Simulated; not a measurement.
**Notes on Mo$_{3}$S$_{4}$**

```
CELL_PARAMETERS angstrom
4.58828 2.64904 3.61743
-4.58828 2.64904 3.61743
0.00000 -5.29808 3.61743
ATOMIC_POSITIONS crystal
Mo 0.21290 0.40550 0.55040
Mo 0.55040 0.21290 0.40550
Mo 0.40550 0.55040 0.21290
Mo 0.78710 0.59450 0.44960
Mo 0.44960 0.78710 0.59450
Mo 0.59450 0.44960 0.78710
S 0.21711 0.21711 0.21711
S 0.78289 0.78289 0.78289
S 0.38690 0.13180 0.73680
S 0.73680 0.38690 0.13180
S 0.13180 0.73680 0.38690
S 0.61310 0.86820 0.26320
S 0.26320 0.61310 0.86820
S 0.86820 0.26320 0.61310
```

Method: LDA, no spin polarisation; PAW, plane waves to 420 eV, 4×4×4 Γ-centred mesh, cold occupations (width 0.0428 eV), atoms fixed.

Question: Is it stable against the elements?

Answer: -0.80 eV an atom against the elements' usual phases (free molecules for gases, crystals otherwise, with no correction for O₂ or N₂), so it is bound against them; other compounds may still compete. Relaxing would lower it.

Question: Describe some of the short contacts.

Answer: Mo–S at 2.42 Å: least valence density 0.55 e/Å³ and ELF 0.36 there. Mo–Mo at 2.69 Å: least valence density 0.45 e/Å³ and ELF 0.40 there. These are pseudo-fields; inside the PAW spheres they differ from the all-electron ones.

Question: What does the stress say?

Answer: The pressure is -5.0 GPa (compression positive), so with the atoms held at these fractions the cell would first shrink.

Question: Give the Bader charges.

Answer: Bader charges in e: Mo +0.95, S -0.73 to -0.64. In the mean Mo gives up most and S takes most.

Question: Which atom feels the largest force, and which way?

Answer: The largest is on S7 (and as large on other atoms): 0.71 eV/Å, components (0.00, 0.00, 0.71). It makes 40° with the line to a nearest neighbour, Mo1 at 2.43 Å, pointing towards it.

Question: Is there a gap?

Answer: It is a metal, with about 9 states/eV a cell as the mean within 0.25 eV of the Fermi level, mostly Mo d (69 %) and S p (25 %).

Origin: a database entry at a rescaled volume. Caveats: many states at the Fermi level without spin polarisation, so a magnetic state may lie lower.

Timing: the run behind this (14 atoms in its input) took 3.4 min (wall time) on one thread (processor not recorded). The program was a development build.
